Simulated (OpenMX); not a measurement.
# Zr (Im-3m) in OpenMX: further runs

The runs below take Zr through band structure, single point, equation of state, with PBE.

Program: OpenMX 3.8.5. These are calculated values, not measurements. Logs are shortened: lines on timing, memory, paths and dates and some standing lists are left out, and cuts for length are marked.

### Step 1. Starting point

It takes space group Im-3m (No. 229, cubic). Conventional cell: a = 3.620 Å, b = 3.620 Å, c = 3.620 Å, α = 90.00°, β = 90.00°, γ = 90.00°. Zr (site symmetry m-3m) has 8 Zr at 3.14 Å as nearest neighbours.

This isn't the form of Zr at room conditions, which is hcp.

### Step 2. Band structure, PBE

Zr.dat reads:

```
System.CurrrentDirectory             ./
System.Name                          Zr
DATA.PATH                            ./DFT_DATA13
level.of.stdout                      1
level.of.fileout                     0
Species.Number                       1
<Definition.of.Atomic.Species
  Zr  Zr7.0-s3p2d2f1         Zr_PBE13
Definition.of.Atomic.Species>

Atoms.Number                         1
Atoms.SpeciesAndCoordinates.Unit     FRAC
<Atoms.SpeciesAndCoordinates
    1  Zr    0.0000000000    0.0000000000    0.0000000000   6.000  6.000
Atoms.SpeciesAndCoordinates>

Atoms.UnitVectors.Unit               Ang
<Atoms.UnitVectors
    -1.8100000000    1.8100000000    1.8100000000
     1.8100000000   -1.8100000000    1.8100000000
     1.8100000000    1.8100000000   -1.8100000000
Atoms.UnitVectors>

scf.XcType                           GGA-PBE
scf.SpinPolarization                 off
scf.ElectronicTemperature            580.226
scf.energycutoff                     400.0
scf.maxIter                          100
scf.EigenvalueSolver                 band
scf.Kgrid                            11 11 11
scf.Mixing.Type                      rmm-diisk
scf.Init.Mixing.Weight               0.05
scf.Min.Mixing.Weight                0.001
scf.Max.Mixing.Weight                0.3
scf.Mixing.History                   25
scf.Mixing.StartPulay                8
scf.criterion                        1.0e-8
scf.stress.tensor                    on
MD.Type                              nomd
Band.dispersion                      on
Band.Nkpath                          6
<Band.kpath
   26   0.000000  0.000000  0.000000    0.500000 -0.500000  0.500000  G H
   18   0.500000 -0.500000  0.500000    0.000000  0.000000  0.500000  H N
   18   0.000000  0.000000  0.500000    0.000000  0.000000  0.000000  N G
   22   0.000000  0.000000  0.000000    0.250000  0.250000  0.250000  G P
   22   0.250000  0.250000  0.250000    0.500000 -0.500000  0.500000  P H
   13   0.250000  0.250000  0.250000    0.000000  0.000000  0.500000  P N
Band.kpath>
```

Potentials or basis: OpenMX 2013 PBE set, Zr7.0-s3p2d2f1, grid cutoff 400 Ry.

Run with:

```
> openmx Zr.dat -nt 1 > Zr.std
```

Zr.out:

```text
Required cutoff energy (Ryd) for 3D-grids = 400.0000
      Used cutoff energy (Ryd) for 3D-grids = 379.6273, 379.6273, 379.6273
  Num. of grids of a-, b-, and c-axes = 30, 30, 30

  Num.Grid1.    30
  Num.Grid2.    30
  Num.Grid3.    30

  Cell_Volume =    160.063468367084 (Bohr^3)
  GridVol     =      0.005928276606 (Bohr^3)
  Cell vectors (bohr) of the grid cell (gtv)
    gtv_a = -0.114013467978,  0.114013467978,  0.114013467978
    gtv_b =  0.114013467978, -0.114013467978,  0.114013467978
    gtv_c =  0.114013467978,  0.114013467978, -0.114013467978
    |gtv_a| =  0.197477119284
    |gtv_b| =  0.197477119284
    |gtv_c| =  0.197477119284

***********************************************************

***********************************************************
                  SCF history at MD= 1
***********************************************************

   SCF=   1  NormRD=  1.000000000000  Uele= -11.921618592838
   SCF=   2  NormRD=  0.177595370827  Uele= -11.932901007342
   SCF=   3  NormRD=  0.165540196858  Uele= -11.942908454442
   SCF=   4  NormRD=  0.101447270182  Uele= -11.996662045581
   SCF=   5  NormRD=  0.064395960816  Uele= -12.026764295678
   SCF=   6  NormRD=  0.042315341319  Uele= -12.043606613100
   SCF=   7  NormRD=  0.028619882611  Uele= -12.053034093207
   SCF=   8  NormRD=  0.019767139561  Uele= -12.058319036083
   SCF=   9  NormRD=  0.001490283315  Uele= -12.065373743333
   SCF=  10  NormRD=  0.000036575898  Uele= -12.065202633889
   SCF=  11  NormRD=  0.000001602837  Uele= -12.065204214464
   SCF=  12  NormRD=  0.000000319304  Uele= -12.065203272416
   SCF=  13  NormRD=  0.000000016120  Uele= -12.065203213008
   SCF=  14  NormRD=  0.000000001304  Uele= -12.065203204476

***********************************************************
        Total energy (Hartree) at MD = 1
***********************************************************

  Uele.        -12.065203204476

  Ukin.         14.494361338985
  UH0.        -519.099758525142
  UH1.           0.001268579590
  Una.         -26.492278242544
  Unl.           8.150597574290
  Uxc0.         -3.828601315592
  Uxc1.         -3.828601315592
  Ucore.       482.198110667332
  Uhub.          0.000000000000
  Ucs.           0.000000000000
  Uzs.           0.000000000000
  Uzo.           0.000000000000
  Uef.           0.000000000000
  UvdW           0.000000000000
  Utot.        -48.404901238675

  Note:
[... 19 lines left out ...]
  (see also PRB 72, 045121(2005) for the energy contributions)

  Chemical potential (Hartree)      -0.206722221656

***********************************************************
           Eigenvalues (Hartree) of SCF KS-eq.
***********************************************************

   Chemical Potential (Hatree) =  -0.20672222165645
   Number of States            =  12.00000000000007
   Eigenvalues
              Up-spin           Down-spin

   kloop=0
   k1=  -0.45454 k2=  -0.45455 k3=  -0.45454

    1   -1.97798080359341  -1.97798080359341
    2   -1.18752388844591  -1.18752388844591
    3   -1.18752380625169  -1.18752380625169
    4   -1.18371120746694  -1.18371120746694
    5   -0.28628834890243  -0.28628834890243
    6   -0.28628827521433  -0.28628827521433
    7   -0.08311917785293  -0.08311917785293
    8   -0.02571272094637  -0.02571272094637
    9   -0.02571126710279  -0.02571126710279
   10    0.09069093201614   0.09069093201614
   11    0.09069289339823   0.09069289339823
   12    0.10486231855147   0.10486231855147
   13    0.41495916649084   0.41495916649084
   [... 13 higher levels ...]

   kloop=1
   k1=  -0.45454 k2=  -0.45455 k3=  -0.36363

    1   -1.97884460343572  -1.97884460343572
    2   -1.18960836330829  -1.18960836330829
    3   -1.18543167112267  -1.18543167112267
    4   -1.17853511977940  -1.17853511977940
    5   -0.27222419105216  -0.27222419105216
    6   -0.26624598613037  -0.26624598613037
    7   -0.14570939968593  -0.14570939968593
    8   -0.07774818335328  -0.07774818335328
    9   -0.02063506225698  -0.02063506225698
   10    0.08194467991183   0.08194467991183
   11    0.11967886278534   0.11967886278534
   12    0.16061341469950   0.16061341469950
   13    0.41358415524641   0.41358415524641
   [... 13 higher levels ...]

   [... 663 further k-points ...]

   kloop=665
   k1=   0.00000 k2=  -0.00000 k3=   0.00000

    1   -1.98656532041636  -1.98656532041636
    2   -1.16418791030905  -1.16418791030905
    3   -1.16418789956641  -1.16418789956641
    4   -1.16406728615197  -1.16406728615197
    5   -0.40093686293022  -0.40093686293022
    6   -0.16479386182799  -0.16479386182799
    7   -0.16417615284285  -0.16417615284285
    8   -0.16417613054758  -0.16417613054758
    9   -0.07559864180133  -0.07559864180133
   10   -0.07559862875826  -0.07559862875826
   11    0.25272052905717   0.25272052905717
   12    0.25272055697320   0.25272055697320
   13    0.25272136644758   0.25272136644758
   [... 13 higher levels ...]

***********************************************************
                   Mulliken populations
***********************************************************

  Total spin moment (muB)   0.000000000

                    Up spin      Down spin     Sum           Diff
      1   Zr      6.000000000  6.000000000  12.000000000   0.000000000

 Sum of MulP: up   =     6.00000 down          =     6.00000
              total=    12.00000 ideal(neutral)=    12.00000

  Decomposed Mulliken populations

    1   Zr          Up spin      Down spin     Sum           Diff
            multiple
  s           0    1.000382815  1.000382815   2.000765631   0.000000000
   sum over m      1.000382815  1.000382815   2.000765631   0.000000000
  s           1    0.314451719  0.314451719   0.628903438   0.000000000
   sum over m      0.314451719  0.314451719   0.628903438   0.000000000
  s           2    0.003945241  0.003945241   0.007890482   0.000000000
   sum over m      0.003945241  0.003945241   0.007890482   0.000000000
   sum over m+mul  1.318779776  1.318779776   2.637559551   0.000000000
  px          0    0.995757232  0.995757232   1.991514463   0.000000000
  py          0    0.995757232  0.995757232   1.991514464   0.000000000
  pz          0    0.995757228  0.995757228   1.991514457   0.000000000
   sum over m      2.987271692  2.987271692   5.974543384   0.000000000
  px          1    0.104602247  0.104602247   0.209204494   0.000000000
  py          1    0.104602264  0.104602264   0.209204528   0.000000000
  pz          1    0.104602236  0.104602236   0.209204471   0.000000000
   sum over m      0.313806747  0.313806747   0.627613493   0.000000000
   sum over m+mul  3.301078439  3.301078439   6.602156877   0.000000000
  d3z^2-r^2   0    0.267181456  0.267181456   0.534362912   0.000000000
  dx^2-y^2    0    0.267181493  0.267181493   0.534362986   0.000000000
  dxy         0    0.265383893  0.265383893   0.530767786   0.000000000
  dxz         0    0.265383770  0.265383770   0.530767540   0.000000000
  dyz         0    0.265383875  0.265383875   0.530767750   0.000000000
   sum over m      1.330514487  1.330514487   2.661028974   0.000000000
  d3z^2-r^2   1   -0.008382550 -0.008382550  -0.016765101   0.000000000
  dx^2-y^2    1   -0.008382460 -0.008382460  -0.016764920   0.000000000
  dxy         1   -0.005827446 -0.005827446  -0.011654893   0.000000000
  dxz         1   -0.005827452 -0.005827452  -0.011654904   0.000000000
  dyz         1   -0.005827454 -0.005827454  -0.011654907   0.000000000
   sum over m     -0.034247362 -0.034247362  -0.068494724   0.000000000
   sum over m+mul  1.296267125  1.296267125   2.592534250   0.000000000
  f5z^2-3r^2  0    0.008435639  0.008435639   0.016871278   0.000000000
  f5xz^2-xr^2 0    0.014230624  0.014230624   0.028461247   0.000000000
  f5yz^2-yr^2 0    0.014230619  0.014230619   0.028461238   0.000000000
  fzx^2-zy^2  0    0.017707609  0.017707609   0.035415218   0.000000000
  fxyz        0    0.005444880  0.005444880   0.010889760   0.000000000
  fx^3-3*xy^2 0    0.011912651  0.011912651   0.023825302   0.000000000
  f3yx^2-y^3  0    0.011912639  0.011912639   0.023825279   0.000000000
   sum over m      0.083874661  0.083874661   0.167749322   0.000000000
   sum over m+mul  0.083874661  0.083874661   0.167749322   0.000000000

***********************************************************
       xyz-coordinates (Ang) and forces (Hartree/Bohr)
***********************************************************

<coordinates.forces
  1
    1    Zr     0.00000   0.00000   0.00000   0.000000000001  0.000000000000 -0.000000000000
coordinates.forces>

***********************************************************
       Fractional coordinates of the final structure
***********************************************************

     1     Zr     0.00000000000000   0.00000000000000   0.00000000000000
```

Run time: 76 s. Hardware: 1 thread of Intel Xeon 6975P-C (Granite Rapids), shared host; peak memory 0.47 GiB.

Results:

```yaml
Free_energy: -1317.1805 eV
Pressure: -2.8 GPa
Band_gap_along_the_path: none (metal or under the smearing width)
```

Levels at the corners of the path, in eV from the Fermi level:
| point | band 3 | band 4 | band 5 | band 6 | band 7 | band 8 | band 9 | band 10 |
| --- | --- | --- | --- | --- | --- | --- | --- | --- |
| Γ | -26.05 | -26.05 | -5.28 | 1.14 | 1.16 | 1.16 | 3.57 | 3.57 |
| H | -26.68 | -26.68 | -2.43 | -2.43 | 5.54 | 5.55 | 5.55 | 7.27 |
| N | -26.34 | -26.06 | -2.69 | -0.59 | 1.51 | 3.54 | 4.20 | 6.19 |
| Γ | -26.05 | -26.05 | -5.28 | 1.14 | 1.16 | 1.16 | 3.57 | 3.57 |
| P | -26.51 | -26.50 | -0.52 | -0.51 | -0.51 | 4.31 | 4.31 | 7.43 |
| H|P | -26.68 | -26.68 | -2.43 | -2.43 | 5.54 | 5.55 | 5.55 | 7.27 |
| N | -26.34 | -26.06 | -2.69 | -0.59 | 1.51 | 3.54 | 4.20 | 6.19 |

Caveat: the basis of atomic orbitals isn't converged, which shifts pressures, moduli and gaps.

(Continued in part 2 of 2.)
